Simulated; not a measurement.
# GaGeTe: how the settings move a single-point run

How sensitive is a single-point run of GaGeTe to its settings? A reference run comes first, then six runs with altered input.

Method: reference: DFT, PBEsol, plane waves, PAW.

1 further run of the same task is left out (it didn't finish).

### Step 1. The starting structure

It takes space group R-3m (No. 166, trigonal). Conventional cell: a = 4.054 Å, b = 4.054 Å, c = 35.004 Å, α = 90.00°, β = 90.00°, γ = 120.00°. Ga (site symmetry 3m) has 1 Ge at 2.42 Å and 3 Te at 2.66 Å as nearest neighbours. Ge (site symmetry 3m) has 1 Ga at 2.42 Å and 3 Ge at 2.47 Å as nearest neighbours. Te (site symmetry 3m) is surrounded by 3 Ga at 2.66 Å.

Coordinates:

```xyz
6
Lattice="2.0271 1.1703 11.6681 -2.0271 1.1703 11.6681 0.0000 -2.3407 11.6681" Properties=species:S:1:pos:R:3 pbc="T T T"
Ga    0.0000    0.0000    8.8464
Ga    0.0000    0.0000   26.1579
Ge    0.0000    0.0000   11.2712
Ge    0.0000    0.0000   23.7331
Te    0.0000    0.0000    4.0789
Te    0.0000    0.0000   30.9254
```

### Step 2. Baseline

input.yaml reads:

```yaml
crystal:
  lattice:
    - [2.0270886691, 1.1703401888, 11.6680980024]
    - [-2.0270886691, 1.1703401888, 11.6680980024]
    - [0.0, -2.3406803776, 11.6680980024]
  atoms:
    - { symbol: Ga, position: [0.2527232845, 0.2527232845, 0.2527232845] }
    - { symbol: Ga, position: [0.7472767155, 0.7472767155, 0.7472767155] }
    - { symbol: Ge, position: [0.3219938791, 0.3219938791, 0.3219938791] }
    - { symbol: Ge, position: [0.6780061209, 0.6780061209, 0.6780061209] }
    - { symbol: Te, position: [0.1165251797, 0.1165251797, 0.1165251797] }
    - { symbol: Te, position: [0.8834748203, 0.8834748203, 0.8834748203] }
kpoints:
  mp_grid: { grid: [6, 6, 6] }
hamiltonian:
  xc: pbesol
scf:
  occupations: { method: fixed }
  n_extra_bands: 5
output:
  forces: true
  stress: true
  eigenvalues: true
```

Run with:

```console
$ dft run input.yaml --threads 4 --pin off --max-ram 4608MiB --backend cpu --events-out ev --progress --plain --runs-dir out
```

The program printed, cut to the lines that bear on the results:

```text
Warning: RAYON_NUM_THREADS=4 ignored (pool sized by the plan → 4); use --threads N
[...]
scf.n_extra_bands = 5 over 43 filled bands (N_el = 86.0): the run solves 48 bands
[...]
Pseudopotentials: kind: paw
Pseudopotential: Ga, paw, valence charge 13, recommended cutoff 420 eV (normal), Ga.paw
Pseudopotential: Ge, paw, valence charge 14, recommended cutoff 420 eV (normal), Ge.paw
Pseudopotential: Te, paw, valence charge 16, recommended cutoff 420 eV (normal), Te.paw
Functional definition: PBEsol
[...]
Crystal: 6 atoms, lattice volume = 166.087 Å³
Basis set: ecut = 420 eV, 3243 PW (Γ), FFT grids on a1−a3, a2−a3, a3, exchange–correlation on 60×60×160 points (8 copies of the dense FFT grid, shifted against one another)
Bands: 48, of which v1, the nominal top of the filled ones, is band 43 counted from 1 (42 counted from 0)
Symmetry: 12 space group operations
Space group: R-3m (ITA 166), of the structure as read, at distance tolerance 5.5e-5 Å
k-points: 32 of 216
[...]
SCF iter   1: F=—  HF=-29797.650664 eV  |F-HF|=—  |Δ(HF+E_count)|=         —  Δρ=2.61e-3  dr2=1.73e-2  ethr=1.77e-3  ⟨swp⟩=5.1  Hψ=5030  notcnv=0  defer=87
[...]
SCF iter   8: F=-29797.641636 eV  HF=-29797.641636 eV  |F-HF|=1.89e-8  |Δ(HF+E_count)|=   8.21e-9  Δρ=2.95e-6  dr2=1.44e-8  ethr=1.16e-10  ⟨swp⟩=11.4  Hψ=7113  notcnv=0
[...]
SCF converged after 8 iterations
Free energy (F): -29797.641636 eV
[...]
E sigma→0 (E₀):  -29797.641636 eV
Fermi energy:    7.785281 eV
[...]
--- Forces (eV/Å), atoms counted from 1 ---
  atom   1  Ga     0.00000000     0.00000000    -0.00832980
  atom   2  Ga     0.00000000    -0.00000000     0.00832980
  atom   3  Ge     0.00000000    -0.00000000     0.02861784
  atom   4  Ge     0.00000000     0.00000000    -0.02861784
  atom   5  Te     0.00000000     0.00000000     0.05531045
  atom   6  Te    -0.00000000    -0.00000000    -0.05531045
[...]
--- Stress (GPa, compression-positive) ---
        0.099166       0.000000       0.000000
        0.000000       0.099166      -0.000000
        0.000000      -0.000000       0.246948
  P = ⅓ Tr σ = 0.1484 GPa (1.484 kbar)
--- Band table (eV; the first three rows and the last of 32) ---
[...]
```

It took 7.8 s on 4 threads of Arm Neoverse N1, shared host; peak memory 0.7 GiB.

### Step 3. Changed: preconditioner resta

input.yaml: that of step 2 with these lines changed.

```diff
@@ -19,2 +19,3 @@
   n_extra_bands: 5
+  mixing: { preconditioner: resta }
 output:
```

Run with:

```console
$ dft run input.yaml --threads 4 --pin off --max-ram 4608MiB --backend cpu --events-out ev --progress --plain --runs-dir out
```

The program printed, cut to the lines that bear on the results:

```text
Warning: RAYON_NUM_THREADS=4 ignored (pool sized by the plan → 4); use --threads N
[...]
scf.n_extra_bands = 5 over 43 filled bands (N_el = 86.0): the run solves 48 bands
[...]
[... 5 set-up lines as earlier in the session ...]
[...]
Crystal: 6 atoms, lattice volume = 166.087 Å³
Basis set: ecut = 420 eV, 3243 PW (Γ), FFT grids on a1−a3, a2−a3, a3, exchange–correlation on 60×60×160 points (8 copies of the dense FFT grid, shifted against one another)
Bands: 48, of which v1, the nominal top of the filled ones, is band 43 counted from 1 (42 counted from 0)
[... 1 set-up line as earlier in the session ...]
[...]
SCF iter   8: F=-29797.641636 eV  HF=-29797.641636 eV  |F-HF|=1.89e-8  |Δ(HF+E_count)|=   8.21e-9  Δρ=2.95e-6  dr2=1.44e-8  ethr=1.16e-10  ⟨swp⟩=11.4  Hψ=7113  notcnv=0
[...]
SCF converged after 8 iterations
Free energy (F): -29797.641636 eV
[...]
E sigma→0 (E₀):  -29797.641636 eV
Fermi energy:    7.785281 eV
[...]
--- Forces (eV/Å), atoms counted from 1 ---
  atom   1  Ga     0.00000000     0.00000000    -0.00832980
  atom   2  Ga     0.00000000    -0.00000000     0.00832980
  atom   3  Ge     0.00000000    -0.00000000     0.02861784
  atom   4  Ge     0.00000000     0.00000000    -0.02861784
  atom   5  Te     0.00000000     0.00000000     0.05531045
  atom   6  Te    -0.00000000    -0.00000000    -0.05531045
[...]
--- Stress (GPa, compression-positive) ---
        0.099166       0.000000       0.000000
        0.000000       0.099166      -0.000000
        0.000000      -0.000000       0.246948
  P = ⅓ Tr σ = 0.1484 GPa (1.484 kbar)
--- Band table (eV; the first three rows and the last of 32) ---
[...]
```

It took 7.7 s on 4 threads of Arm Neoverse N1, shared host; peak memory 0.7 GiB.

Energy and cycle count are those of the reference, so the change (mixing) left the result and the number of cycles as they were.

### Step 4. Variant: occupations.method gaussian, occupations.width 0.2

input.yaml: that of step 2 with these lines changed.

```diff
@@ -17,3 +17,3 @@
 scf:
-  occupations: { method: fixed }
+  occupations: { method: gaussian, width: 0.2 }
   n_extra_bands: 5
```

Run with:

```console
$ dft run input.yaml --threads 4 --pin off --max-ram 4608MiB --backend cpu --events-out ev --progress --plain --runs-dir out
```

The program printed, cut to the lines that bear on the results:

```text
Warning: RAYON_NUM_THREADS=4 ignored (pool sized by the plan → 4); use --threads N
[...]
scf.n_extra_bands = 5 over 43 filled bands (N_el = 86.0): the run solves 48 bands
[...]
[... 5 set-up lines as earlier in the session ...]
[...]
Crystal: 6 atoms, lattice volume = 166.087 Å³
Basis set: ecut = 420 eV, 3243 PW (Γ), FFT grids on a1−a3, a2−a3, a3, exchange–correlation on 60×60×160 points (8 copies of the dense FFT grid, shifted against one another)
Bands: 48, of which v1, the nominal top of the filled ones, is band 43 counted from 1 (42 counted from 0)
[... 1 set-up line as earlier in the session ...]
[...]
SCF iter  10: F=-29797.642395 eV  HF=-29797.642395 eV  |F-HF|=7.58e-8  |Δ(HF+E_count)|=   5.27e-8  Δρ=3.98e-6  dr2=8.89e-8  ethr=1.16e-10  ⟨swp⟩=7.9  Hψ=6303  notcnv=0
[...]
SCF converged after 10 iterations
Free energy (F): -29797.642395 eV
[...]
E sigma→0 (E₀):  -29797.641553 eV
Entropy (-TS):   -0.001683 eV (-0.281 meV/atom)
Fermi energy:    7.798146 eV
[...]
--- Forces (eV/Å), atoms counted from 1 ---
  atom   1  Ga    -0.00000000     0.00000000    -0.01139260
  atom   2  Ga    -0.00000000    -0.00000000     0.01139260
  atom   3  Ge     0.00000000    -0.00000000     0.04260922
  atom   4  Ge     0.00000000     0.00000000    -0.04260922
  atom   5  Te     0.00000000     0.00000000     0.05610536
  atom   6  Te    -0.00000000    -0.00000000    -0.05610536
[...]
--- Stress (GPa, compression-positive) ---
        0.125690       0.000000       0.000000
        0.000000       0.125690      -0.000000
        0.000000      -0.000000       0.229469
  P = ⅓ Tr σ = 0.1603 GPa (1.603 kbar)
--- Band table (eV; the first three rows and the last of 32) ---
[...]
```

It took 8.1 s on 4 threads of Arm Neoverse N1, shared host; peak memory 0.7 GiB.

Changing the smearing leaves the energy as it was (0.0 meV/atom). Cost: 10 SCF cycles against 8.

### Step 5. Changing settings: ecutwfc 600

input.yaml: that of step 2 with these lines changed.

```diff
@@ -23 +23,3 @@
   eigenvalues: true
+basis:
+  ecutwfc: 600
```

Run with:

```console
$ dft run input.yaml --threads 4 --pin off --max-ram 4608MiB --backend cpu --events-out ev --progress --plain --runs-dir out
```

The program printed, cut to the lines that bear on the results:

```text
Warning: RAYON_NUM_THREADS=4 ignored (pool sized by the plan → 4); use --threads N
[...]
scf.n_extra_bands = 5 over 43 filled bands (N_el = 86.0): the run solves 48 bands
[...]
[... 5 set-up lines as earlier in the session ...]
[...]
Crystal: 6 atoms, lattice volume = 166.087 Å³
Basis set: ecut = 600 eV, 5489 PW (Γ), FFT grids on a1−a3, a2−a3, a3, exchange–correlation on 72×72×192 points (8 copies of the dense FFT grid, shifted against one another)
Bands: 48, of which v1, the nominal top of the filled ones, is band 43 counted from 1 (42 counted from 0)
[... 1 set-up line as earlier in the session ...]
[...]
SCF iter   8: F=-29797.648654 eV  HF=-29797.648654 eV  |F-HF|=3.88e-9  |Δ(HF+E_count)|=   5.37e-8  Δρ=3.52e-6  dr2=1.89e-8  ethr=1.16e-10  ⟨swp⟩=12.4  Hψ=8330  notcnv=0
[...]
SCF converged after 8 iterations
Free energy (F): -29797.648654 eV
[...]
E sigma→0 (E₀):  -29797.648654 eV
Fermi energy:    7.784957 eV
[...]
--- Forces (eV/Å), atoms counted from 1 ---
  atom   1  Ga     0.00000000     0.00000000    -0.00872481
  atom   2  Ga     0.00000000    -0.00000000     0.00872481
  atom   3  Ge     0.00000000    -0.00000000     0.02864608
  atom   4  Ge     0.00000000     0.00000000    -0.02864608
  atom   5  Te     0.00000000     0.00000000     0.05515693
  atom   6  Te    -0.00000000    -0.00000000    -0.05515693
[...]
--- Stress (GPa, compression-positive) ---
        0.099681       0.000000       0.000000
        0.000000       0.099681      -0.000000
        0.000000      -0.000000       0.248041
  P = ⅓ Tr σ = 0.1491 GPa (1.491 kbar)
--- Band table (eV; the first three rows and the last of 32) ---
[...]
```

It took 12 s on 4 threads of Arm Neoverse N1, shared host; peak memory 0.94 GiB.

Changing the cutoff moves the energy by -1.2 meV/atom. More plane waves (600 against 420 eV) lower the energy, so the reference carries about that much basis error. Cost: 12 s against 7.8 s.

### Step 6. Variant: ecutwfc 300

input.yaml: that of step 2 with these lines changed.

```diff
@@ -23 +23,3 @@
   eigenvalues: true
+basis:
+  ecutwfc: 300
```

Run with:

```console
$ dft run input.yaml --threads 4 --pin off --max-ram 4608MiB --backend cpu --events-out ev --progress --plain --runs-dir out
```

The program printed, cut to the lines that bear on the results:

```text
Warning: basis.ecutwfc = 300 eV is below the records' recommended 420 eV, and the density's cutoff is lower with it unless basis.ecutrho_ratio is high enough to keep the records' density cutoff: compare with a run at a higher cutoff
Warning: RAYON_NUM_THREADS=4 ignored (pool sized by the plan → 4); use --threads N
[...]
scf.n_extra_bands = 5 over 43 filled bands (N_el = 86.0): the run solves 48 bands
[...]
[... 5 set-up lines as earlier in the session ...]
[...]
Crystal: 6 atoms, lattice volume = 166.087 Å³
Basis set: ecut = 300 eV, 1959 PW (Γ), FFT grids on a1−a3, a2−a3, a3, exchange–correlation on 48×48×144 points (8 copies of the dense FFT grid, shifted against one another)
[...]
k-points: 32 of 216
[...]
SCF iter   1: F=—  HF=-29797.061617 eV  |F-HF|=—  |Δ(HF+E_count)|=         —  Δρ=3.24e-3  dr2=1.99e-2  ethr=1.77e-3  ⟨swp⟩=5.0  Hψ=4942  notcnv=0  defer=79
[...]
SCF iter   8: F=-29797.022931 eV  HF=-29797.022931 eV  |F-HF|=6.27e-8  |Δ(HF+E_count)|=   1.63e-8  Δρ=3.75e-6  dr2=7.07e-8  ethr=1.16e-10  ⟨swp⟩=10.9  Hψ=7060  notcnv=0
[...]
SCF converged after 8 iterations
Free energy (F): -29797.022931 eV
[...]
E sigma→0 (E₀):  -29797.022931 eV
Fermi energy:    7.784117 eV
[...]
--- Forces (eV/Å), atoms counted from 1 ---
  atom   1  Ga    -0.00000000     0.00000000     0.01256758
  atom   2  Ga    -0.00000000    -0.00000000    -0.01256758
  atom   3  Ge     0.00000000    -0.00000000     0.03299569
  atom   4  Ge     0.00000000     0.00000000    -0.03299569
  atom   5  Te     0.00000000     0.00000000     0.07493161
  atom   6  Te    -0.00000000    -0.00000000    -0.07493161
[...]
--- Stress (GPa, compression-positive) ---
        0.144485       0.000000       0.000000
        0.000000       0.144485      -0.000000
        0.000000      -0.000000       0.293721
  P = ⅓ Tr σ = 0.1942 GPa (1.942 kbar)
--- Band table (eV; the first three rows and the last of 32) ---
[...]
```

Run time: 5.6 s. Hardware: 4 threads of Arm Neoverse N1, shared host; peak memory 0.58 GiB.

Changing the cutoff moves the energy by +103.1 meV/atom. The lower cutoff gives the higher energy: the smaller basis describes the state less well. The log warns that the cutoff is under what these potentials recommend, so the shift is basis error.

### Step 7. Changed: occupations.method cold, occupations.width 0.5

input.yaml: that of step 2 with these lines changed.

```diff
@@ -17,3 +17,3 @@
 scf:
-  occupations: { method: fixed }
+  occupations: { method: cold, width: 0.5 }
   n_extra_bands: 5
```

Run with:

```console
$ dft run input.yaml --threads 4 --pin off --max-ram 4608MiB --backend cpu --events-out ev --progress --plain --runs-dir out
```

The program printed, cut to the lines that bear on the results:

```text
Warning: RAYON_NUM_THREADS=4 ignored (pool sized by the plan → 4); use --threads N
[...]
scf.n_extra_bands = 5 over 43 filled bands (N_el = 86.0): the run solves 48 bands
[...]
[... 5 set-up lines as earlier in the session ...]
[...]
Crystal: 6 atoms, lattice volume = 166.087 Å³
Basis set: ecut = 420 eV, 3243 PW (Γ), FFT grids on a1−a3, a2−a3, a3, exchange–correlation on 60×60×160 points (8 copies of the dense FFT grid, shifted against one another)
Bands: 48, of which v1, the nominal top of the filled ones, is band 43 counted from 1 (42 counted from 0)
[... 1 set-up line as earlier in the session ...]
[...]
Free energy (F): -29797.616190 eV
[...]
E sigma→0 (E₀):  -29797.645403 eV
Entropy (-TS):   0.087639 eV (14.607 meV/atom)
Fermi energy:    7.404095 eV
Step filling:    the computed levels leave a gap of 0.1272 eV = 0.3 smearing widths at the electron count; against every level under it full and every level over it empty, smearing changes F+E_penalty+E_count by +25.679 meV and its σ→0 estimate by -3.534 meV
[...]
--- Forces (eV/Å), atoms counted from 1 ---
  atom   1  Ga    -0.00000000     0.00000000    -0.06498986
  atom   2  Ga     0.00000000    -0.00000000     0.06498986
  atom   3  Ge     0.00000000    -0.00000000     0.12025642
  atom   4  Ge    -0.00000000     0.00000000    -0.12025642
  atom   5  Te     0.00000000     0.00000000     0.02678743
  atom   6  Te    -0.00000000    -0.00000000    -0.02678743
[...]
--- Stress (GPa, compression-positive) ---
        0.065638       0.000000       0.000000
        0.000000       0.065638      -0.000000
        0.000000      -0.000000       0.039763
  P = ⅓ Tr σ = 0.0570 GPa (0.570 kbar)
--- Band table (eV; the first three rows and the last of 32) ---
[...]
```

Wall time 7 s (4 threads of Arm Neoverse N1, shared host); peak memory 0.7 GiB.

Changing the smearing moves the energy by -0.6 meV/atom (σ→0 values), and the largest force goes from 0.06 to 0.12 eV/Å. Cost: 7 SCF cycles against 8.

### Step 8. Variant: dr2_threshold 1.0e-12

input.yaml: that of step 2 with these lines changed.

```diff
@@ -19,2 +19,4 @@
   n_extra_bands: 5
+  convergence: { dr2_threshold: 1.0e-12 }
+  max_iter: 85
 output:
```

Run with:

```console
$ dft run input.yaml --threads 4 --pin off --max-ram 4608MiB --backend cpu --events-out ev --progress --plain --runs-dir out
```

The program printed, cut to the lines that bear on the results:

```text
Warning: RAYON_NUM_THREADS=4 ignored (pool sized by the plan → 4); use --threads N
[...]
scf.n_extra_bands = 5 over 43 filled bands (N_el = 86.0): the run solves 48 bands
[...]
[... 5 set-up lines as earlier in the session ...]
[...]
Crystal: 6 atoms, lattice volume = 166.087 Å³
Basis set: ecut = 420 eV, 3243 PW (Γ), FFT grids on a1−a3, a2−a3, a3, exchange–correlation on 60×60×160 points (8 copies of the dense FFT grid, shifted against one another)
Bands: 48, of which v1, the nominal top of the filled ones, is band 43 counted from 1 (42 counted from 0)
[... 1 set-up line as earlier in the session ...]
[...]
SCF iter  12: F=-29797.641636 eV  HF=-29797.641636 eV  |F-HF|=7.28e-12  |Δ(HF+E_count)|=  1.46e-11  Δρ=1.07e-8  dr2=3.05e-13  ethr=1.00e-12  ⟨swp⟩=13.1  Hψ=8070  notcnv=0
[...]
SCF converged after 12 iterations
Free energy (F): -29797.641636 eV
[...]
E sigma→0 (E₀):  -29797.641636 eV
Fermi energy:    7.785276 eV
[...]
--- Forces (eV/Å), atoms counted from 1 ---
  atom   1  Ga     0.00000000     0.00000000    -0.00832113
  atom   2  Ga    -0.00000000    -0.00000000     0.00832113
  atom   3  Ge     0.00000000    -0.00000000     0.02861998
  atom   4  Ge     0.00000000     0.00000000    -0.02861998
  atom   5  Te     0.00000000     0.00000000     0.05532391
  atom   6  Te    -0.00000000    -0.00000000    -0.05532391
[...]
--- Stress (GPa, compression-positive) ---
        0.099237       0.000000       0.000000
        0.000000       0.099237      -0.000000
        0.000000      -0.000000       0.246987
  P = ⅓ Tr σ = 0.1485 GPa (1.485 kbar)
--- Band table (eV; the first three rows and the last of 32) ---
[...]
```

It took 9.6 s on 4 threads of Arm Neoverse N1, shared host; peak memory 0.7 GiB.

Same state: the changed convergence setting leaves the energy within 0.5 meV/atom. Cost: 12 SCF cycles against 8.

### Step 9. All runs together

| run | ending | energy change | pressure (GPa) | gap (eV) | force (eV/Å) | cycles | time |
| --- | --- | --- | --- | --- | --- | --- | --- |
| reference | converged | 0 | 0.1 | 0.11 | 0.06 | 8 | 7.8 s |
| 1: preconditioner resta | converged | 0.0 meV/atom | 0.1 | 0.11 | 0.06 | 8 | 7.7 s |
| 2: occupations.method gaussian, occupations.width 0.2 | converged | 0.0 meV/atom (σ→0) | 0.2 | 0.12 | 0.06 | 10 | 8.1 s |
| 3: ecutwfc 600 | converged | -1.2 meV/atom | 0.1 | 0.11 | 0.06 | 8 | 12 s |
| 4: ecutwfc 300 | converged | +103.1 meV/atom | 0.2 | 0.11 | 0.07 | 8 | 5.6 s |
| 5: occupations.method cold, occupations.width 0.5 | converged | -0.6 meV/atom (σ→0) | 0.1 | 0.13 | 0.12 | 7 | 7 s |
| 6: dr2_threshold 1.0e-12 | converged | 0.0 meV/atom | 0.1 | 0.11 | 0.06 | 12 | 9.6 s |

Residual by cycle in the longest SCF loop of each run; runs are numbered as in the table. The quantity is the density residual dr2, in eV.

| cycle | reference | run 1 | run 2 | run 3 | run 4 | run 5 | run 6 |
| --- | --- | --- | --- | --- | --- | --- | --- |
| 1 | 0.0173 | 0.0173 | 0.0169 | 0.0171 | 0.0199 | 0.0154 | 0.0173 |
| 2 | 0.00487 | 0.00487 | 0.00878 | 0.00471 | 0.00782 | 0.0124 | 0.00487 |
| 3 | 3.6e-4 | 3.6e-4 | 0.00134 | 5.1e-4 | 0.00143 | 0.00412 | 3.6e-4 |
| 4 | 1.4e-4 | 1.4e-4 | 3.9e-4 | 1.2e-4 | 2.9e-4 | 7.6e-5 | 1.4e-4 |
| 5 | 1.1e-5 | 1.1e-5 | 8.5e-5 | 1.8e-5 | 2.9e-5 | 5.6e-6 | 1.1e-5 |
| 6 | 7.8e-7 | 7.8e-7 | 3.0e-5 | 1.2e-6 | 3.9e-6 | 3.4e-7 | 7.8e-7 |
| 7 | 1.5e-7 | 1.5e-7 | 9.5e-6 | 1.5e-7 | 3.1e-7 | 1.8e-8 | 1.5e-7 |
| 8 | 1.4e-8 | 1.4e-8 | 2.1e-6 | 1.9e-8 | 7.1e-8 | - | 1.4e-8 |
| 9 | - | - | 3.6e-7 | - | - | - | 1.3e-9 |
| 10 | - | - | 8.9e-8 | - | - | - | 6.3e-11 |
| 11 | - | - | - | - | - | - | 6.9e-12 |
| 12 | - | - | - | - | - | - | 3.1e-13 |

**Reading.** Run 4 ran under the cutoff that the potentials recommend, as the log warns, so basis error is mixed into its values. Of the variants the dearest is «ecutwfc 600» (12 s), the cheapest «ecutwfc 300» (5.6 s), on a shared host. The gap of the reference lacks spin-orbit coupling, though the cell holds Te.
